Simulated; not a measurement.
**Run on MnRh (P4/mmm) — U = 1 eV on Mn d**

Level of theory: DFT, PBE+U, all-electron LAPW, scalar-relativistic.

Command: `dft run input.yaml --threads 1 --pin off --max-ram 3072MiB --backend cpu --events-out ev --progress --plain --runs-dir out`

```yaml
crystal:
  lattice:
    - [2.7789296501, 0.0, 0.0]
    - [0.0, 2.7789296501, 0.0]
    - [0.0, 0.0, 3.56]
  atoms:
    - { symbol: Mn, position: [0.0, 0.0, 0.0], spin: 4.0 }
    - { symbol: Rh, position: [0.5, 0.5, 0.5] }
magnetization:
  spin_polarized: true
kpoints:
  mp_grid: { grid: [12, 12, 9] }
scf:
  occupations: { method: fermi_dirac, width: 0.05 }
hamiltonian:
  xc: pbe
  pseudopotentials: { kind: all_electron, lapw: { basis_error: 0.001 } }
  hubbard: { sites: [{ species: Mn, l: d, u_eff: 1 }] }
output:
  forces: true
  stress: true
  eigenvalues: true
  hubbard: { sites: [{ species: Mn, l: d }, { species: Rh, l: d }] }
  populations: true
```

Output:

```
Mn: projections on atomic orbitals take those of the free atom 1s2 2s2 2p6 3s2 3p6 3d5 4s2, of charge +0.00 (hamiltonian.pseudopotentials.projection_atoms)
Rh: projections on atomic orbitals take those of the free atom 1s2 2s2 2p6 3s2 3p6 3d10 4s2 4p6 4d8 5s1, of charge +0.00 (hamiltonian.pseudopotentials.projection_atoms)
LAPW: plane waves up to 8.471 Å⁻¹, error target 1.0e-3 eV per atom; small_component_spin mean_spin; Mn in spheres of 1.299 Å, 15 of its electrons in bands, Dirac shells []; Rh in spheres of 1.352 Å, 27 of its electrons in bands, Dirac shells [] (how accurate: hamiltonian.pseudopotentials.lapw.basis_error, Limitations)
Engine: dft
Pseudopotentials: kind: all_electron
Pseudopotential: Mn, LAPW, valence charge 15, lapw/all_electron/scalar/gaussian/Mn, Koelling and Harmon's equation, gaussian nucleus
Pseudopotential: Rh, LAPW, valence charge 27, lapw/all_electron/scalar/gaussian/Rh, Koelling and Harmon's equation, gaussian nucleus
Functional definition: PBE
  parameter kappa = 0.804
  parameter beta = 0.06672455060314922
  exchange = pbe_x(kappa = kappa, mu = beta*pi^2/3)
  correlation = pbe_c(beta = beta)
Crystal: 2 atoms, lattice volume = 27.492 Å³
Basis set: ecut = 273.3761595432307 eV, 285 PW (Γ), exchange–correlation at level 2
Bands: 28, of which v1, the nominal top of the filled ones, is band 21 counted from 1 (20 counted from 0)
Symmetry: 16 space group operations
Space group: P4/mmm (ITA 123), of the structure as read, at distance tolerance 3.0e-5 Å
Magnetic group: BNS 123.339 (UNI 999), of the structure as read, at distance tolerance 3.0e-5 Å
k-points: 140 of 1296
Non-local potential: Mn, projectors of the file, none
Non-local potential: Rh, projectors of the file, none
Initial density: superposition of atomic densities (chi_scale 0.1, normalization cell)
Starting moments: Σ|m| = 4 μB on 1 of 2 sites
Initial wavefunctions: plane waves of lowest kinetic energy (no species holds an atomic orbital)
Functional: x = pbe(κ = 0.804, μ = 0.2195149727645171), c = pbe(β = 0.06672455060314922)
iter 1 solved again at ethr=8.32e-3 eV; its pass at ethr=1.00e-1 eV (dr2=3.50e0 eV) is discarded
SCF iter   1: F=—  HF=-161716.017409 eV  |F-HF|=—  |Δ(HF+E_count)|=         —  Δρ=5.22e-2 (↑3.77e-2 ↓5.22e-2)  dr2=3.50e0  dr2_m=8.02e-2  M=3.189 μB ∫|m|=3.476 μB  β_m=0.30  ethr=8.32e-3  ⟨swp⟩=2.0  Hψ=51918  notcnv=0
preconditioner: auto → Kerker (q_TF=auto, 2.928 Å⁻¹)  [metal: Δε(μ)=0.008 eV  Ē_g=9.062 eV  σ=0.050 eV  W_gap=0.04  n_scr=14 (ndim 8)  ℏωp=28.3 eV  f_vac=0.000  D(μ)=3.05/eV (n_scr^D=36)]
spin=Collinear: Kerker preconditioning applied to the charge; magnetization (m = ρ↑ − ρ↓) channel mixes plain (no charge-response kernel on spin).
SCF iter   2: F=—  HF=-161716.503101 eV  |F-HF|=—  |Δ(HF+E_count)|=   4.86e-1  Δρ=4.74e-2 (↑4.74e-2 ↓3.76e-2)  dr2=3.85e0  dr2_m=7.60e-3  M=3.753 μB ∫|m|=3.788 μB  β_m=0.30  ethr=8.32e-3  ⟨swp⟩=2.1  Hψ=22425  notcnv=0  defer=1
iter 3 solved again at ethr=3.57e-5 eV; its pass at ethr=8.32e-3 eV (dr2=1.50e-2 eV) is discarded
SCF iter   3: F=—  HF=-161714.987425 eV  |F-HF|=—  |Δ(HF+E_count)|=    1.52e0  Δρ=8.07e-3 (↑3.04e-3 ↓8.07e-3)  dr2=1.50e-2  dr2_m=4.02e-3  M=3.787 μB ∫|m|=3.897 μB  β_m=1.00  ethr=3.57e-5  ⟨swp⟩=2.0  Hψ=38508  notcnv=0
SCF iter   4: F=—  HF=-161715.017452 eV  |F-HF|=—  |Δ(HF+E_count)|=         —  Δρ=4.23e-3 (↑2.61e-3 ↓4.23e-3)  dr2=9.23e-3  dr2_m=2.98e-4  M=3.804 μB ∫|m|=3.945 μB  β_m=1.00  ethr=3.57e-5  ⟨swp⟩=2.6  Hψ=23264  notcnv=0
the basis was enlarged: its passes take 1.1 MiB over the memory plan, 2 of 2 planned eigensolver slots
SCF iter   5: F=—  HF=-161715.023604 eV  |F-HF|=—  |Δ(HF+E_count)|=   6.15e-3  Δρ=2.44e-3 (↑1.91e-3 ↓2.44e-3)  dr2=8.61e-3  dr2_m=3.27e-5  M=3.814 μB ∫|m|=3.963 μB  β_m=0.30  ethr=2.20e-5  ⟨swp⟩=2.0  Hψ=22022  notcnv=0
Mixer restart at iter 5: flushing history
spin-set hold released at iteration 5 (site moments contracting): the magnetisation degrees of freedom join the quasi-Newton model from the next iteration; the mixer history was flushed
SCF iter   6: F=—  HF=-161715.025370 eV  |F-HF|=—  |Δ(HF+E_count)|=   1.77e-3  Δρ=2.14e-3 (↑1.77e-3 ↓2.14e-3)  dr2=5.54e-3  dr2_m=3.89e-5  M=3.790 μB ∫|m|=3.948 μB  β_m=0.23  ethr=2.05e-5  ⟨swp⟩=2.0  Hψ=21334  notcnv=0
SCF iter   7: F=—  HF=-161715.023737 eV  |F-HF|=—  |Δ(HF+E_count)|=   1.63e-3  Δρ=1.29e-3 (↑1.01e-3 ↓1.29e-3)  dr2=1.59e-3  dr2_m=9.25e-6  M=3.806 μB ∫|m|=3.958 μB  β_m=0.19  ethr=1.32e-5  ⟨swp⟩=2.0  Hψ=21093  notcnv=0
SCF iter   8: F=—  HF=-161715.024778 eV  |F-HF|=—  |Δ(HF+E_count)|=   1.04e-3  Δρ=9.35e-4 (↑7.80e-4 ↓9.35e-4)  dr2=7.88e-4  dr2_m=4.02e-6  M=3.802 μB ∫|m|=3.957 μB  β_m=0.32  ethr=3.78e-6  ⟨swp⟩=2.0  Hψ=21962  notcnv=0
SCF iter   9: F=—  HF=-161715.025409 eV  |F-HF|=—  |Δ(HF+E_count)|=   6.30e-4  Δρ=3.69e-4 (↑3.26e-4 ↓3.69e-4)  dr2=1.23e-4  dr2_m=2.99e-6  M=3.801 μB ∫|m|=3.957 μB  β_m=0.66  ethr=1.88e-6  ⟨swp⟩=2.0  Hψ=21926  notcnv=0
SCF iter  10: F=—  HF=-161715.025433 eV  |F-HF|=—  |Δ(HF+E_count)|=   2.45e-5  Δρ=9.75e-5 (↑9.75e-5 ↓7.79e-5)  dr2=1.23e-5  dr2_m=9.73e-8  M=3.799 μB ∫|m|=3.956 μB  β_m=0.69  ethr=2.93e-7  ⟨swp⟩=2.4  Hψ=22100  notcnv=0
SCF iter  11: F=—  HF=-161715.025427 eV  |F-HF|=—  |Δ(HF+E_count)|=   6.29e-6  Δρ=2.26e-5 (↑2.20e-5 ↓2.26e-5)  dr2=5.77e-7  dr2_m=3.47e-9  M=3.799 μB ∫|m|=3.956 μB  β_m=0.84  ethr=2.94e-8  ⟨swp⟩=2.0  Hψ=21967  notcnv=0
SCF iter  12: F=—  HF=-161715.025427 eV  |F-HF|=—  |Δ(HF+E_count)|=   3.56e-8  Δρ=1.05e-5 (↑1.05e-5 ↓9.24e-6)  dr2=1.69e-7  dr2_m=6.75e-10  M=3.799 μB ∫|m|=3.956 μB  β_m=0.87  ethr=1.37e-9  ⟨swp⟩=2.0  Hψ=21967  notcnv=0
SCF iter  13: F=-161715.025427 eV  HF=-161715.025427 eV  |F-HF|=1.69e-8  |Δ(HF+E_count)|=   7.31e-9  Δρ=2.98e-6 (↑2.98e-6 ↓2.15e-6)  dr2=1.16e-8  dr2_m=2.71e-10  M=3.799 μB ∫|m|=3.956 μB  ethr=4.02e-10  ⟨swp⟩=2.0  Hψ=21967  notcnv=0
SCF 1 converged in 13 iterations: F = -161715.025427 eV  dr2 = 1.16e-8
SCF converged after 13 iterations
Magnetization: 3.7995 μB (22.8997 up, 19.1003 down)
Absolute magnetization: 3.9557 μB (∫|ρ↑−ρ↓|)
Spin contamination: 0.2445 ħ² per cell (⟨S²⟩ above its minimum at these occupations)
Per-site moments (μB) at R_I (Å): [(3.696192274771203, 1.2991169557538818), (0.06327798601073908, 1.3522270035624693)]
Free energy (F): -161715.025427 eV
Harris-Foulkes:  -161715.025427 eV  (|F-HF|=1.69e-8)
Internal energy: -161715.006534 eV  (E = F + TS)
E sigma→0 (E₀):  -161715.015980 eV
Entropy (-TS):   -0.018893 eV (-9.446 meV/atom)
Fermi energy:    20.242047 eV
--- Per-component energies (eV) ---
  E_band       = -3037.427060
  E_kinetic    = 167551.903749
  E_xc         = -5206.346976
  E_hubbard    = 0.495676  (on-site DFT+U / exact-exchange correction)
  E_vhub       = -1.791376  (the Hubbard potential's part of the band-sum identity)
  E_electrostatic = -324061.058983  (all electrons and nuclei)
  E_smearing   = -0.018893  (= −TS)
  E_closure    = 0.000000  (closes the sum)
  E_atoms      = -161698.762906  (free atoms, spherical and without spin; not in F)
  Σ components = -161715.025427   (vs F -161715.025427, Δ=0.00e0)
  Basis errors (estimates in eV, not in F): energy 2.5e-4 per atom: plane waves 2.0e-4 (1.0e-4 summed), levels above the bands 6.6e-82, relativity 3.6e-8, radial functions 4.6e-5, core shells 2.6e-7; eigenvalues (radial functions only) 2.2e-6; not estimated: angular momenta, meshes, grids; target (lapw.basis_error) 1.0e-3; muffin-tin radii Mn 1.299 Å, Rh 1.352 Å
--- Forces (eV/Å), atoms counted from 1 ---
  atom   1  Mn    -0.00000000     0.00000000     0.00000000
  atom   2  Rh    -0.00000000    -0.00000000    -0.00000000
  max |Σ_I F_I| component: 3.16e-30 eV/Å
--- Stress (GPa, compression-positive) ---
       10.475077      -0.000000       0.000000
       -0.000000      10.475077      -0.000000
        0.000000      -0.000000      -0.518072
  P = ⅓ Tr σ = 6.8107 GPa (68.107 kbar)
--- Band table (eV; the first three rows and the last of 280) ---
  k-point 0 ↑: bands = ["-276.1366", "-276.1335", "-276.1074", "-276.1074", "-276.0846", "-60.8371", "-58.0669", "-29.5622", "-29.5201", "-29.5201", "-25.9759", "-25.8032", "-25.8032", "12.1616", "14.4853", "14.8430", "17.1721", "17.1721", "17.7528", "18.1673", "19.0439", "20.4588", "20.5599", "20.5599", "24.2088", "31.7277", "31.7277", "32.2146"]
  k-point 1 ↑: bands = ["-276.1366", "-276.1335", "-276.1074", "-276.1074", "-276.0846", "-60.8369", "-58.0670", "-29.5614", "-29.5197", "-29.5197", "-25.9801", "-25.8036", "-25.8036", "12.3376", "14.5655", "14.9165", "17.2286", "17.2286", "17.6469", "18.1945", "18.9726", "20.3955", "20.3955", "20.4231", "23.4682", "32.0839", "32.0839", "33.0747"]
  k-point 2 ↑: bands = ["-276.1366", "-276.1335", "-276.1074", "-276.1074", "-276.0846", "-60.8366", "-58.0673", "-29.5593", "-29.5187", "-29.5187", "-25.9907", "-25.8049", "-25.8049", "12.8457", "14.7749", "15.1320", "17.3506", "17.3958", "17.3958", "18.2673", "18.7689", "19.9723", "19.9723", "20.3290", "21.9046", "33.0760", "33.0760", "34.8737"]
  k-point 139 ↓: bands = ["-276.1075", "-276.1006", "-276.1006", "-276.0838", "-276.0722", "-57.9194", "-56.8334", "-25.9960", "-25.9960", "-25.8019", "-25.7238", "-25.7238", "-25.6578", "15.7455", "16.6004", "16.6004", "18.7725", "19.8988", "19.8988", "20.0706", "21.3165", "22.8009", "23.7367", "28.6370", "28.6370", "30.2235", "30.2235", "30.3555"]
Occupation matrices written to <dir>
--- Löwdin populations: 2 sites ---
  site symbol       q [e]    m [muB]
     0     Mn     24.4182     3.8052
     1     Rh     45.3070     0.0137
  spilling = 0.003926 (of n_electrons = 70.000000)
--- Occupation matrices: 2 shells (run DFT+U table (ortho-atomic); ε = 1.65e-3) ---
  Mn0 d_3D: site group D4h (4/mmm)
  Mn0 d_3D up     Tr n = 4.6887  λ = 0.898 0.898 0.940 0.968 0.984  [2× xz 0.50 (T2g 1.00) Eg(1.00) | xy 1.00 (Eg 1.00) B2g(1.00) | x2-y2 1.00 (T2g 1.00) B1g(1.00) | z2 1.00 (Eg 1.00) A1g(1.00)]
  Mn0 d_3D dn     Tr n = 0.8768  λ = 0.096 0.112 0.206 0.231 0.231  [z2 1.00 (Eg 1.00) A1g(1.00) | x2-y2 1.00 (T2g 1.00) B1g(1.00) | xy 1.00 (Eg 1.00) B2g(1.00) | 2× xz 0.50 (T2g 1.00) Eg(1.00)]
  Rh1 d_4D: site group D4h (4/mmm)
  Rh1 d_4D up     Tr n = 4.2397  λ = 0.789 0.836 0.836 0.873 0.904  [x2-y2 1.00 (T2g 1.00) B1g(1.00) | 2× xz 0.50 (T2g 1.00) Eg(1.00) | xy 1.00 (Eg 1.00) B2g(1.00) | z2 1.00 (Eg 1.00) A1g(1.00)]
  Rh1 d_4D dn     Tr n = 4.1682  λ = 0.761 0.792 0.858 0.858 0.899  [x2-y2 1.00 (T2g 1.00) B1g(1.00) | z2 1.00 (Eg 1.00) A1g(1.00) | 2× xz 0.50 (T2g 1.00) Eg(1.00) | xy 1.00 (Eg 1.00) B2g(1.00)]
  Tr n, λ and their labels are of the run-group-symmetrised matrices; stabiliser: 16 of 32 elements of G0×{1,Θ} (closed), max defect 2.9e-15 at τ = 3.5e-4
```

occupations.tsv:

```
# site	symbol	l	channel	k	occupation	cluster	real_ylm_label	real_ylm_weight	cubic_label	cubic_weight	pseudocubic_irrep	site_irrep	w_site_irrep	cell_site_irrep	w_cell_site_irrep
# projection_atom_Mn: 1s2 2s2 2p6 3s2 3p6 3d5 4s2
# projection_atom_Rh: 1s2 2s2 2p6 3s2 3p6 3d10 4s2 4p6 4d8 5s1
# site_irrep/w_site_irrep = the cluster's dominant irrep under the shell's site group (Mulliken, in the setting of the per-shell frame z, x; double-valued rows on a spinor block under rep=spin_orbital) and its weight, the cluster's purity; - without a site group
# cell_site_irrep/w_cell_site_irrep = the same under the site's group on the run's cell, the crystal's operations that keep its lattice, with its own per-shell comment where it differs; - as there, and where that group is no smaller or either group is refused
# basis = run DFT+U table (ortho-atomic)
# labels = run-group-symmetrised matrices
# epsilon = 0.0016492 provisional = false under_converged = false
# stabiliser = 16/32 closed max_defect = 2.9133e-15 tolerance = 0.00034984
# site 0 Mn l=2_3D: orbit=0, site group D4h (4/mmm), |G|=16, z=[0.000000, 0.000000, 1.000000], x=[1.000000, 0.000000, 0.000000], rep=spin
0	Mn	2_3D	up	0	0.898414	0	xz	0.5000	xz	0.5000	T2g	Eg	1.0000	-	-
0	Mn	2_3D	up	1	0.898414	0	xz	0.5000	xz	0.5000	T2g	Eg	1.0000	-	-
0	Mn	2_3D	up	2	0.939946	1	xy	1.0000	xy	1.0000	Eg	B2g	1.0000	-	-
0	Mn	2_3D	up	3	0.967937	2	x2-y2	1.0000	x2-y2	1.0000	T2g	B1g	1.0000	-	-
0	Mn	2_3D	up	4	0.984023	3	z2	1.0000	z2	1.0000	Eg	A1g	1.0000	-	-
# Tr n = 4.688734
0	Mn	2_3D	dn	0	0.096141	0	z2	1.0000	z2	1.0000	Eg	A1g	1.0000	-	-
0	Mn	2_3D	dn	1	0.112264	1	x2-y2	1.0000	x2-y2	1.0000	T2g	B1g	1.0000	-	-
0	Mn	2_3D	dn	2	0.206068	2	xy	1.0000	xy	1.0000	Eg	B2g	1.0000	-	-
0	Mn	2_3D	dn	3	0.231162	3	xz	0.5000	xz	0.5000	T2g	Eg	1.0000	-	-
0	Mn	2_3D	dn	4	0.231162	3	xz	0.5000	xz	0.5000	T2g	Eg	1.0000	-	-
# Tr n = 0.876796
# site 1 Rh l=2_4D: orbit=1, site group D4h (4/mmm), |G|=16, z=[0.000000, 0.000000, 1.000000], x=[1.000000, 0.000000, 0.000000], rep=spin
1	Rh	2_4D	up	0	0.789282	0	x2-y2	1.0000	x2-y2	1.0000	T2g	B1g	1.0000	-	-
1	Rh	2_4D	up	1	0.836454	1	xz	0.5000	xz	0.5000	T2g	Eg	1.0000	-	-
1	Rh	2_4D	up	2	0.836454	1	xz	0.5000	xz	0.5000	T2g	Eg	1.0000	-	-
1	Rh	2_4D	up	3	0.873441	2	xy	1.0000	xy	1.0000	Eg	B2g	1.0000	-	-
1	Rh	2_4D	up	4	0.904054	3	z2	1.0000	z2	1.0000	Eg	A1g	1.0000	-	-
# Tr n = 4.239685
1	Rh	2_4D	dn	0	0.760715	0	x2-y2	1.0000	x2-y2	1.0000	T2g	B1g	1.0000	-	-
1	Rh	2_4D	dn	1	0.792450	1	z2	1.0000	z2	1.0000	Eg	A1g	1.0000	-	-
1	Rh	2_4D	dn	2	0.858001	2	xz	0.5000	xz	0.5000	T2g	Eg	1.0000	-	-
1	Rh	2_4D	dn	3	0.858001	2	xz	0.5000	xz	0.5000	T2g	Eg	1.0000	-	-
1	Rh	2_4D	dn	4	0.899035	3	xy	1.0000	xy	1.0000	Eg	B2g	1.0000	-	-
# Tr n = 4.168202
```

populations.tsv:

```
# site	symbol	l	j	q_up	q_dn
# orbitals = lowdin
# n_electrons = 70.000000
# spilling = 0.003926
# projection_atom_Mn: 1s2 2s2 2p6 3s2 3p6 3d5 4s2
# projection_atom_Rh: 1s2 2s2 2p6 3s2 3p6 3d10 4s2 4p6 4d8 5s1
0	Mn	0_1S	-	0.999992	0.999993
0	Mn	0_2S	-	0.999573	0.999610
0	Mn	0_3S	-	0.989289	0.990410
0	Mn	0_4S	-	0.435190	0.441191
0	Mn	1_2P	-	2.999995	2.999996
0	Mn	1_3P	-	2.998927	2.998534
0	Mn	2_3D	-	4.688734	0.876796
1	Rh	0_1S	-	0.999999	0.999999
1	Rh	0_2S	-	0.999955	0.999952
1	Rh	0_3S	-	0.999257	0.999211
1	Rh	0_4S	-	0.987578	0.986811
1	Rh	0_5S	-	0.435875	0.495644
1	Rh	1_2P	-	3.000000	3.000000
1	Rh	1_3P	-	2.999986	2.999981
1	Rh	1_4P	-	2.997999	2.996833
1	Rh	2_3D	-	4.999997	4.999996
1	Rh	2_4D	-	4.239685	4.168202
```

Site moments (μB): Mn1 3.70, Rh2 0.06. Cell moment 3.80 μB.

The magnetic group in the log treats spin as a scalar label, without spin–orbit coupling.

These are results for the start and cell typed. The real compound can order otherwise, in a larger cell, or not at all, since semilocal functionals at zero temperature often overstate magnetism.

It took 81 s on 1 thread of Arm Neoverse V2, with other jobs on the host, peak memory 0.91 GiB.
